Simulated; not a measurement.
Crystal: EuGe3Pt.

```
CELL_PARAMETERS angstrom
-2.23165 2.23165 5.03125
2.23165 -2.23165 5.03125
2.23165 2.23165 -5.03125
ATOMIC_POSITIONS crystal
Pt 0.64751 0.64751 0.00000
Eu 0.00000 0.00000 0.00000
Ge 0.25688 0.75688 0.50000
Ge 0.75688 0.25688 0.50000
Ge 0.40450 0.40450 0.00000
```

Base run:

```yaml
Program: an electronic-structure code
Functional: PBE
Potentials_or_basis: built-in PAW
Cutoff: "420 eV (not typed: the program's choice for these potentials)"
k_mesh: 8 × 8 × 8
Occupations: gaussian, width 0.012 eV
Spin: collinear spin, ferromagnetic start
Starting_moments: "[0.0, 7.0, 0.0, 0.0, 0.0] μB"
```

Its results: band gap on the k mesh none (metal or under the smearing width); pressure 2.5 GPa; net moment 6.79 μB per cell; site moments Pt -0.01; Eu +6.74; Ge -0.01 μB; largest force 0.157 eV/Å.

**Question.** The run is repeated on the same cell with these changes: functional from PBE to BLYP; occupations from gaussian, width 0.012 eV to fermi-dirac, width 0.05 eV. What comes out?

**Answer.** Band gap on the k mesh none (metal or under the smearing width); pressure 8.6 GPa; net moment 6.78 μB per cell; site moments Pt -0.01; Eu +6.76; Ge -0.01 μB; largest force 0.279 eV/Å.

Caveats: without U or exact exchange the f levels are misplaced, which can close gaps and shift moments and volumes; spin-orbit coupling is left out, which moves the levels of the heavy elements (some runs); the PAW data sets come from PBE, with cores solved anew for the run's functional, which leaves a small shift of forces and pressure (some runs).

Wall-clock times with 5 atoms in the input: PBE single point, 44 s; BLYP band structure, 95 s. They ran on 2 threads of Intel Xeon Platinum 8488C (Sapphire Rapids). Launch command: `dft run input.yaml --threads 2 --pin off --max-ram 5632MiB --backend cpu --events-out ev --progress --plain --runs-dir out`. Each time covers all that its run computed. The hosts were shared with other jobs. The program was a development build.
